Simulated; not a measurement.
## HgPd: one input, then a changed one

The cell comes from COD entry 1537801, which wasn't checked; take it as a given geometry. The listed cell was then made from it by scaling, straining or moving an atom.

First run: DFT, PBE, all-electron PAW with datasets made for the crystal, scalar-relativistic.

Command: `dft run input.yaml --threads 1 --pin off --max-ram 2048MiB --backend cpu --events-out ev --progress --plain --runs-dir out` The run took 17 s on 1 thread of Intel(R) Xeon(R) Platinum 8259CL CPU @ 2.50GHz (Skylake/Cascade Lake), with other jobs on the host, peak memory 0.65 GiB.

```yaml
crystal:
  lattice:
    - [3.060252083, 0.0, 0.0]
    - [0.0, 3.060252083, 0.0]
    - [0.0, 0.0, 3.692]
  atoms:
    - { symbol: Hg, position: [0.0, 0.0, 0.0] }
    - { symbol: Pd, position: [0.5, 0.5, 0.5] }
kpoints:
  mp_grid: { grid: [11, 11, 9] }
scf:
  occupations: { method: fermi_dirac, width: 0.05 }
hamiltonian:
  xc: pbe
  pseudopotentials: { kind: all_electron, datasets: crystal }
output:
  forces: true
  stress: true
  eigenvalues: true
  efg: { contact_densities: true }
```

Result: converged; pressure 5.18 GPa; no gap on the k mesh; 9 SCF iterations.

Spin polarisation is left out, and whether a magnetic state lies lower isn't shown here.

Spin–orbit coupling is left out, though it moves levels of the heavy atoms by tenths of an eV or more.

The input is then changed:

```diff
@@ -8,5 +8,5 @@
     - { symbol: Pd, position: [0.5, 0.5, 0.5] }
 kpoints:
-  mp_grid: { grid: [11, 11, 9] }
+  mp_grid: { grid: [4, 4, 3] }
 scf:
   occupations: { method: fermi_dirac, width: 0.05 }
```

Task: What does the second run give?

Result: It converged; energy at zero smearing +42.9 meV/atom from the first run; pressure 4.52 GPa; no gap on the k mesh; 9 SCF iterations.
